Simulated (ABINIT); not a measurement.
# SrC2 (I4/mmm) in ABINIT: single point with PBEsol

Aim: the single point of SrC2 with PBEsol.

Program: ABINIT 10.8.3 (patched build). These are calculated values, not measurements. Logs are shortened: lines on timing, memory, paths and dates and some standing lists are left out, and cuts for length are marked. The log counts tension as positive stress, the text compression.

## Step 1: The undisturbed crystal

Symmetry: I4/mmm, No. 139, tetragonal system. The conventional cell has a = 4.114 Å, b = 4.114 Å, c = 6.766 Å, α = 90.00°, β = 90.00°, γ = 90.00°. Sr (site symmetry 4/mmm) has 10 C at 2.79 to 2.97 Å as nearest neighbours. C (site symmetry 4mm) has 1 C at 1.19 Å as nearest neighbours.

## Step 2: Single point, PBEsol (cell relaxed)

The input, run.abi:

```
pp_dirpath "./"
pseudos "Sr.GGA_PBE-dft.xml, C.GGA_PBE-dft.xml"

acell 3*1.0 Angstrom
rprim
    -2.0251826400     2.0251826400     3.3728882800
     2.0251826400    -2.0251826400     3.3728882800
     2.0251826400     2.0251826400    -3.3728882800
ntypat 2
znucl 38 6
natom 3
typat 1 2 2
xcart
     0.0000000000     0.0000000000     0.0000000000
     0.0000000000     0.0000000000     4.0030495170
     0.0000000000     0.0000000000     2.7427270430 Angstrom
chkprim 0
chksymtnons 0
tolsym 1.0e-6

ecut 15.4
pawecutdg 30.8
pawxcdev 0
pawovlp -1

kptopt 1
ngkpt 7 7 7
nshiftk 1
shiftk 0.0 0.0 0.0

ixc -116133

nband 13
occopt 3
tsmear 0.00183747

nstep 100
tolvrs 1.0e-9

iomode 3
prtwf 0
prtden 0
prteig 0
prtebands 0
```

Potentials or basis: unnamed-code PAW PBE default generated set, frozen core.

Run with:

```bash
> mpirun --bind-to none -np 4 abinit run.abi > log 2>&1
```

run.abo:

```text
[... set-up lines left out ...]
 ETOT  1  -42.485004232822    -4.249E+01 2.287E-01 2.001E+01
 ETOT  2  -42.470979421350     1.402E-02 8.338E-03 1.369E+00
 ETOT  3  -42.470213581762     7.658E-04 1.399E-03 2.159E-01
 ETOT  4  -42.470449766186    -2.362E-04 9.233E-04 6.242E-03
 ETOT  5  -42.470504011224    -5.425E-05 8.662E-04 3.071E-04
 ETOT  6  -42.470506334807    -2.324E-06 4.450E-04 3.397E-05
 ETOT  7  -42.470506809133    -4.743E-07 3.151E-04 1.731E-06
 ETOT  8  -42.470506820657    -1.152E-08 1.339E-04 2.463E-07
 ETOT  9  -42.470506823347    -2.690E-09 1.950E-04 7.103E-09
 ETOT 10  -42.470506823369    -2.217E-11 1.453E-04 7.905E-10

 At SCF step   10       nres2   =  7.91E-10 < tolvrs=  1.00E-09 =>converged.

 Cartesian components of stress tensor (hartree/bohr^3)
  sigma(1 1)=  6.41578136E-06  sigma(3 2)=  0.00000000E+00
  sigma(2 2)=  6.41578136E-06  sigma(3 1)=  0.00000000E+00
  sigma(3 3)=  6.97345070E-06  sigma(2 1)=  0.00000000E+00

--- !ResultsGS
iteration_state: {dtset: 1, }
comment   : Summary of ground state results
lattice_vectors:
- [ -3.8270405,   3.8270405,   6.3738351, ]
- [  3.8270405,  -3.8270405,   6.3738351, ]
- [  3.8270405,   3.8270405,  -6.3738351, ]
lattice_lengths: [   8.36171,    8.36171,    8.36171, ]
lattice_angles: [125.524, 125.524,  80.672, ] # degrees, (23, 13, 12)
lattice_volume:   3.7341086E+02
convergence: {deltae: -2.217E-11, res2:  7.905E-10, residm:  1.453E-04, diffor: null, }
etotal    :  -4.24705068E+01
entropy   :   0.00000000E+00
fermie    :   1.57604681E-01
cartesian_stress_tensor: # hartree/bohr^3
- [  6.41578136E-06,   0.00000000E+00,   0.00000000E+00, ]
- [  0.00000000E+00,   6.41578136E-06,   0.00000000E+00, ]
- [  0.00000000E+00,   0.00000000E+00,   6.97345070E-06, ]
pressure_GPa:  -1.9423E-01
xred      :
- [  0.0000E+00,   0.0000E+00,   0.0000E+00, Sr]
- [  5.9342E-01,   5.9342E-01,   1.7696E-17,  C]
- [  4.0658E-01,   4.0658E-01,   1.2125E-17,  C]
cartesian_forces: # hartree/bohr
- [ -1.02082261E-22,  -2.36083679E-21,   2.25875453E-21, ]
- [  1.48028115E-21,  -7.78473372E-22,  -3.63724663E-05, ]
- [ -1.37819889E-21,   3.13931016E-21,   3.63724663E-05, ]
force_length_stats: {min:   3.26893609E-21, max:   3.63724663E-05, mean:   2.42483109E-05, }
...

 Integrated electronic density in atomic spheres:
 ------------------------------------------------
 Atom  Sphere_radius  Integrated_density
    1        2.63806          8.01321353
    2        2.00311          4.20006679
    3        2.00311          4.20006679

================================================================================

 ----iterations are completed or convergence reached----

 Mean square residual over all n,k,spin=   62.235E-08; max=  14.534E-05
 reduced coordinates (array xred) for    3 atoms
       0.000000000000      0.000000000000      0.000000000000
       0.593415669997      0.593415669997      0.000000000000
       0.406584330003      0.406584330003      0.000000000000
 rms dE/dt=  1.8929E-04; max dE/dt=  2.3183E-04; dE/dt below (all hartree)
    1       0.000000000000      0.000000000000      0.000000000000
    2       0.000231832102      0.000231832102     -0.000231832102
    3      -0.000231832102     -0.000231832102      0.000231832102

 cartesian coordinates (angstrom) at end:
    1      0.00000000000000     0.00000000000000     0.00000000000000
    2      0.00000000000000     0.00000000000000     4.00304951700000
    3      0.00000000000000     0.00000000000000     2.74272704300000

 cartesian forces (hartree/bohr) at end:
    1     -0.00000000000000    -0.00000000000000     0.00000000000000
    2      0.00000000000000    -0.00000000000000    -0.00003637246628
    3     -0.00000000000000     0.00000000000000     0.00003637246628
 frms,max,avg= 1.7146145E-05 3.6372466E-05   0.000E+00  0.000E+00  0.000E+00 h/b

 cartesian forces (eV/Angstrom) at end:
    1     -0.00000000000000    -0.00000000000000     0.00000000000000
    2      0.00000000000000    -0.00000000000000    -0.00187034741656
    3     -0.00000000000000     0.00000000000000     0.00187034741656
 frms,max,avg= 8.8169023E-04 1.8703474E-03   0.000E+00  0.000E+00  0.000E+00 e/A
 length scales=  1.889726125908  1.889726125908  1.889726125908 bohr
              =  1.000000000000  1.000000000000  1.000000000000 angstroms
 Fermi (or HOMO) energy (hartree) =   0.15760   Average Vxc (hartree)=  -0.34448
 Eigenvalues (hartree) for nkpt=  40  k points:
 kpt#   1, nband= 13, wtk=  0.00292, kpt=  0.0000  0.0000  0.0000 (reduced coord)
  -1.08216   -0.42121   -0.42121   -0.41753   -0.32741    0.04323    0.04614    0.09746
   0.09746    0.25413    0.25413    0.29548    0.32877
      occupation numbers for kpt#   1
   2.00000    2.00000    2.00000    2.00000    2.00000    2.00000    2.00000    2.00000
   2.00000    0.00000    0.00000    0.00000    0.00000
 prteigrs : prtvol=0 or 1, do not print more k-points.

--- !EnergyTerms
iteration_state     : {dtset: 1, }
comment             : Components of total free energy in Hartree
kinetic             :  1.53441643326808E+01
hartree             :  8.01673934725782E+00
xc                  : -9.74641056462936E+00
Ewald energy        : -3.28147997467206E+01
psp_core            :  9.41973756879232E-01
local_psp           : -3.35286489349234E+01
PAW spherical_terms :  9.31647241890279E+00
internal            : -4.24705093905528E+01
'-kT*entropy'       : -6.97732234663103E-10
total_energy        : -4.24705093912505E+01
total_energy_eV     : -1.15568143510888E+03
...

--- !EnergyTermsDC
iteration_state     : {dtset: 1, }
comment             : '"Double-counting" decomposition of free energy'
band_energy         : -4.85233547624219E+00
Ewald energy        : -3.28147997467206E+01
psp_core            :  9.41973756879232E-01
xc_dc               : -7.56254036456058E+00
PAW spherical_terms :  1.81719500797239E+00
internal            : -4.24705068226718E+01
'-kT*entropy'       : -6.97732234663103E-10
total_energy_dc     : -4.24705068233695E+01
total_energy_dc_eV  : -1.15568136523328E+03
...

--- !EnergyTermsWithPAWCore
iteration_state     : {dtset: 1, }
comment             : 'Components of total free energy, including PAW core contributions'
Total energy        : -3.20090274645655E+03
Total energy DC     : -3.20090274388867E+03
Total energy (eV)   : -8.71010009696506E+04
Total energy DC (eV): -8.71010008997750E+04
...

 Cartesian components of stress tensor (hartree/bohr^3)
  sigma(1 1)=  6.41578136E-06  sigma(3 2)=  0.00000000E+00
  sigma(2 2)=  6.41578136E-06  sigma(3 1)=  0.00000000E+00
  sigma(3 3)=  6.97345070E-06  sigma(2 1)=  0.00000000E+00

-Cartesian components of stress tensor (GPa)         [Pressure= -1.9423E-01 GPa]
- sigma(1 1)=  1.88758804E-01  sigma(3 2)=  0.00000000E+00
- sigma(2 2)=  1.88758804E-01  sigma(3 1)=  0.00000000E+00
- sigma(3 3)=  2.05166003E-01  sigma(2 1)=  0.00000000E+00

== END DATASET(S) ==============================================================
================================================================================

 -outvars: echo values of variables after computation  --------
            acell      1.8897261259E+00  1.8897261259E+00  1.8897261259E+00 Bohr
           etotal     -4.2470506823E+01
            fcart     -1.0208226129E-22 -2.3608367873E-21  2.2587545260E-21
                       1.4802811535E-21 -7.7847337247E-22 -3.6372466279E-05
                      -1.3781988923E-21  3.1393101598E-21  3.6372466279E-05
            rprim     -2.0251826400E+00  2.0251826400E+00  3.3728882800E+00
                       2.0251826400E+00 -2.0251826400E+00  3.3728882800E+00
                       2.0251826400E+00  2.0251826400E+00 -3.3728882800E+00
           strten      6.4157813594E-06  6.4157813594E-06  6.9734507022E-06
                       0.0000000000E+00  0.0000000000E+00  0.0000000000E+00
           xangst      0.0000000000E+00  0.0000000000E+00  0.0000000000E+00
                       3.2536768025E-17  3.9139880689E-17  4.0030495170E+00
                       2.2775796633E-17  2.6334133670E-17  2.7427270430E+00
             xred      0.0000000000E+00  0.0000000000E+00  0.0000000000E+00
                       5.9341567000E-01  5.9341567000E-01  1.7696341875E-17
                       4.0658433000E-01  4.0658433000E-01  1.2124815148E-17
 Calculation completed.
```

It took 17 s on 4 MPI ranks of Intel Xeon 6975P-C (Granite Rapids), shared host; peak memory 0.72 GiB.

Results:

| Property | Result |
| --- | --- |
| Free energy | -1155.6814 eV |
| Pressure | -0.2 GPa |
| Band gap on the k mesh | 1.50 eV, indirect (least direct gap 2.37 eV) |

Levels at points of the mesh, in eV from the valence-band top:
```csv
k point,band 5,band 6,band 7,band 8,band 9,band 10,band 11,band 12,band 13
"(0.00, 0.00, 0.00)",-12.43,-2.34,-2.26,-0.87,-0.87,3.40,3.40,4.52,5.43
```

Caveat: the atomic spheres overlap; the PAW data sets were made with another functional, which shifts forces and pressure a little; an odd mesh through Γ misses points on the zone boundary, where band edges often lie.
